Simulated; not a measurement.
## Ca2AlH10ClO8 — ¹⁷O NMR of the central transition

Cell: a computed structure from the Materials Project (it need not be an observed phase), taken as it stands.

```
CELL_PARAMETERS angstrom
4.95022 -2.89793 0.00000
4.95022 2.89793 0.00000
-3.36715 0.00000 15.95344
ATOMIC_POSITIONS crystal
Ca 0.34513 0.84765 0.53846
Ca 0.84765 0.34513 0.03846
Ca 0.65429 0.15360 0.46156
Ca 0.15360 0.65429 0.96156
Al 0.99972 0.50100 0.50001
Al 0.50100 0.99972 0.00001
H 0.38073 0.40059 0.61881
H 0.83897 0.88503 0.61808
H 0.90349 0.33036 0.61846
H 0.40059 0.38073 0.11881
H 0.33036 0.90349 0.11846
H 0.88503 0.83897 0.11808
H 0.61547 0.59634 0.38131
H 0.16245 0.11853 0.38097
H 0.10529 0.66143 0.38235
H 0.59634 0.61547 0.88131
H 0.66143 0.10529 0.88235
H 0.11853 0.16245 0.88097
H 0.49013 0.72390 0.72214
H 0.50402 0.99344 0.72220
H 0.99344 0.50402 0.22220
H 0.72390 0.49013 0.22214
H 0.77419 0.99648 0.27792
H 0.49153 0.00919 0.27769
H 0.99648 0.77419 0.77792
H 0.00919 0.49153 0.77769
Cl 0.74991 0.24737 0.74999
Cl 0.24737 0.74991 0.24999
O 0.33015 0.46629 0.56399
O 0.76999 0.83010 0.56344
O 0.96631 0.26763 0.56317
O 0.46629 0.33015 0.06399
O 0.26763 0.96631 0.06317
O 0.83010 0.76999 0.06344
O 0.66979 0.53470 0.43676
O 0.23055 0.17176 0.43604
O 0.03569 0.73197 0.43661
O 0.53470 0.66979 0.93676
O 0.73197 0.03569 0.93661
O 0.17176 0.23055 0.93604
O 0.40963 0.89079 0.69547
O 0.89079 0.40963 0.19547
O 0.60636 0.09010 0.30458
O 0.09010 0.60636 0.80458
```

Sites (sets of like atoms) are named by element and the number of their first atom in this list.

Level of theory: DFT, PBE, plane waves and PAW, scalar-relativistic, 420 eV cutoff, Γ-centred 4×4×2 k-points, Fermi–Dirac smearing 0.02 eV.

¹⁷O has I = 5/2 and Q = -25.58 mb (Pyykkö 2018); at 18.8 T its Larmor frequency is ν₀ = 108.6 MHz. Only the quadrupole interaction is simulated: positions count from each site's isotropic chemical shift, and shift anisotropy, dipolar and J coupling are left out.

(1) Give C_Q, η, the quadrupolar product P_Q = |C_Q|(1 + η²/3)^½, the second-order isotropic shift and the breadth of the pattern (static powder) for each O site.

Results:

(1) 

```tsv
site	first shell	C_Q (MHz)	η	P_Q (MHz)	δ_QIS (ppm)	breadth (kHz)
O29	1 H at 0.97 Å, 1 Al at 1.93 Å, angle 120°; also 2 Ca at 2.34–2.50 Å	-7.82	0.27	7.92	-31.9	21.8
O30	1 H at 0.97 Å, 1 Al at 1.93 Å, angle 120°; also 2 Ca at 2.35–2.48 Å	-7.78	0.31	7.90	-31.8	22.3
O31	1 H at 0.97 Å, 1 Al at 1.92 Å, angle 121°; also 2 Ca at 2.35–2.47 Å	-7.81	0.28	7.91	-31.8	21.9
O36	1 H at 0.97 Å, 1 Al at 1.94 Å, angle 120°; also 2 Ca at 2.34–2.49 Å	-7.79	0.29	7.90	-31.7	22.0
O37	1 H at 0.97 Å, 1 Al at 1.92 Å, angle 119°; also 2 Ca at 2.36–2.46 Å	-7.81	0.29	7.92	-32.0	22.2
O41	2 H at 0.98 Å, angle 108°; also 1 Ca at 2.51 Å	9.47	0.80	10.4	-55.4	44.6
O43	2 H at 0.98 Å, angle 108°; also 1 Ca at 2.50 Å	9.46	0.80	10.4	-55.3	44.6
```

δ_QIS = −(ν_Q²/30ν₀²)[I(I+1) − 3/4](1 + η²/3) × 10⁶ ppm with ν_Q = 3|C_Q|/[2I(2I−1)]; it falls as 1/B₀² in ppm, and the breadth as 1/B₀ in kHz.

At O29, O30, O31, O36 and O37 V_zz points along the shorter of its two bonds, to H (within 4°) in each case.

Cost: the run behind this (44 atoms in its input) took 1.7 min of wall time on one thread of Intel Xeon Platinum 8259CL (Skylake/Cascade Lake). Command: `dft run input.yaml --threads 1 --pin off --max-ram 2560MiB --backend cpu --events-out ev --progress --plain --runs-dir out`. The host was shared, and the program was a development build.
